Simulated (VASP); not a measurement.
A run of VASP 6.6.1:

INCAR

```
ALGO = Fast
EDIFF = 1E-6
EDIFFG = -0.005
ENCUT = 600
GGA = PS
IBRION = 2
ISIF = 3
ISMEAR = 0
LASPH = T
LCHARG = F
LREAL = F
LWAVE = F
NELM = 100
NSW = 100
PREC = Accurate
SIGMA = 0.02
```

Contents of KPOINTS:

```
k-points
0
Gamma
  9 9 4
```

POSCAR

```
BeTe
1.0
    3.9966375506      0.0000000000      0.0000000000
   -1.9983187753      3.4611896486      0.0000000000
    0.0000000000      0.0000000000      6.5867710000
Be Te
2 2
Direct
    0.6666666700      0.3333333300      0.5004330000
    0.3333333300      0.6666666700      0.0004330000
    0.6666666700      0.3333333300      0.8745680000
    0.3333333300      0.6666666700      0.3745680000
```

Potentials or basis: VASP PAW PBE potentials, release 64 (Be, Te).

Command:

```console
$ cat potpaw_PBE.64/Be/POTCAR potpaw_PBE.64/Te/POTCAR > POTCAR
$ mpirun -np 1 vasp_std > vasp.out
```

Hardware: 1 thread of Intel(R) Xeon(R) Platinum 8488C (Sapphire Rapids), on a shared host.

Q: How long does it take, and how much memory?

A: Run time: 89 s on 1 thread of Intel(R) Xeon(R) Platinum 8488C (Sapphire Rapids) (shared host), peak memory 0.26 GiB. Counts: scf iterations 48, k points 36, ion steps 6.
